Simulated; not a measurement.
Write the native input for the program that does the following.

* Task: relaxation of cell and atoms
* Functional: PBEsol
* Potentials or basis: all-electron LAPW, scalar-relativistic
* Basis error allowed: 0.001 eV/atom
* k mesh: 8 × 8 × 8
* Occupations: fermi-dirac, width 0.05 eV
* Spin: no spin polarisation

SnAs:

```
Sn As
1.0
     0.00000    2.84050    2.84050
     2.84050    0.00000    2.84050
     2.84050    2.84050    0.00000
Sn As
1 1
Cartesian
  0.0000 0.0000 0.0000
  2.8405 2.8405 2.8405
```

The input as run:

input.yaml

```yaml
crystal:
  lattice:
    - [0.0, 2.8405, 2.8405]
    - [2.8405, 0.0, 2.8405]
    - [2.8405, 2.8405, 0.0]
  atoms:
    - { symbol: Sn, position: [0.0, 0.0, 0.0] }
    - { symbol: As, position: [0.5, 0.5, 0.5] }
kpoints:
  mp_grid: { grid: [8, 8, 8] }
scf:
  occupations: { method: fermi_dirac, width: 0.05 }
hamiltonian:
  xc: pbesol
  pseudopotentials: { kind: all_electron, lapw: { basis_error: 0.001 } }
output:
  forces: true
  stress: true
relax:
  f_tol: 0.005
  max_steps: 60
  cell: {}
```

Potentials or basis: all-electron LAPW, scalar-relativistic.

Launch:

```sh
$ dft run input.yaml --threads 1 --pin off --max-ram 3072MiB --backend cpu --events-out ev --progress --plain --runs-dir out
```

It gave:

The relaxed volume is 23.36 Å³/atom. The relaxed cell is a = 4.043 Å, b = 4.043 Å, c = 4.043 Å, α = 60.00°, β = 60.00°, γ = 60.00° and the space group after relaxing (to 0.05 Å) is Fm-3m (No. 225). The energy gained by relaxing is 1.8 meV/atom, the ionic steps are 4 and the pressure after relaxing is 0.0 GPa.

Wall time 22 s on 1 thread of Arm Neoverse V1 (shared host), peak memory 0.32 GiB.
